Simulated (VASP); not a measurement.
Wanted: the native input for a VASP 6.6.1 run.

```
Task                   : relaxation of cell and atoms
Functional             : rev-vdW-DF2
Potentials or basis    : VASP PAW PBE potentials, release 64 (Ba_sv, O)
Cutoff                 : 600 eV
k mesh                 : 10 × 10 × 10
Occupations            : fermi-dirac, width 0.05 eV
Spin                   : no spin polarisation
Further INCAR settings : ALGO = Fast; EDIFF = 1e-06; IBRION = 2; EDIFFG = -0.005; NSW = 40; ISIF = 3
```

The structure of BaO2 lies in POSCAR:

```
BaO2
1.0
   -1.9008000000      1.9008000000      3.3893000000
    1.9008000000     -1.9008000000      3.3893000000
    1.9008000000      1.9008000000     -3.3893000000
Ba O
1 2
Direct
    0.0000000000      0.0000000000      0.0000000000
    0.6093000000      0.6093000000      0.0000000000
    0.3907000000      0.3907000000      0.0000000000
```

These files were run (other wordings do the same):

INCAR

```
SYSTEM = BaO2
PREC = Accurate
ENCUT = 600
EDIFF = 1E-6
ISMEAR = -1
SIGMA = 0.05
LREAL = .False.
LASPH = .True.
NELM = 80
ALGO = Fast
ISIF = 3
LWAVE = .False.
LCHARG = .False.
GGA = MK
LUSE_VDW = .True.
AGGAC = 0.0
PARAM1 = 0.1234
PARAM2 = 0.711357
ZAB_VDW = -1.8867
IBRION = 2
NSW = 40
EDIFFG = -0.005
```

KPOINTS

```
regular mesh
0
Gamma
  10 10 10
  0 0 0
```

Potentials or basis: VASP PAW PBE potentials, release 64 (Ba_sv, O).

Launch:

```sh
$ cat potpaw_PBE.64/Ba_sv/POTCAR potpaw_PBE.64/O/POTCAR > POTCAR
$ mpirun -np 1 vasp_std > vasp.out
```

Results of the run:

```json
{"Relaxed volume": "16.85 Å³/atom", "Relaxed cell": "a = 4.383 Å, b = 4.383 Å, c = 4.383 Å, α = 128.20°, β = 128.20°, γ = 76.30°", "Space group after relaxing (to 0.05 Å)": "I4/mmm (No. 139)", "Energy gained by relaxing": "5.6 meV/atom", "Ionic steps": "10", "Pressure after relaxing": "0.0 GPa", "Largest force after relaxing": "0.005 eV/Å", "Band gap on the k mesh": "2.24 eV, direct"}
```

Caveat: the PAW data sets were made with another functional, which shifts forces and pressure a little; spin-orbit coupling is left out, which moves the levels of the heavy elements.

It took 8.8 min on 1 thread of Intel(R) Xeon(R) 6975P-C (Granite Rapids), on a shared host, peak memory 0.54 GiB.
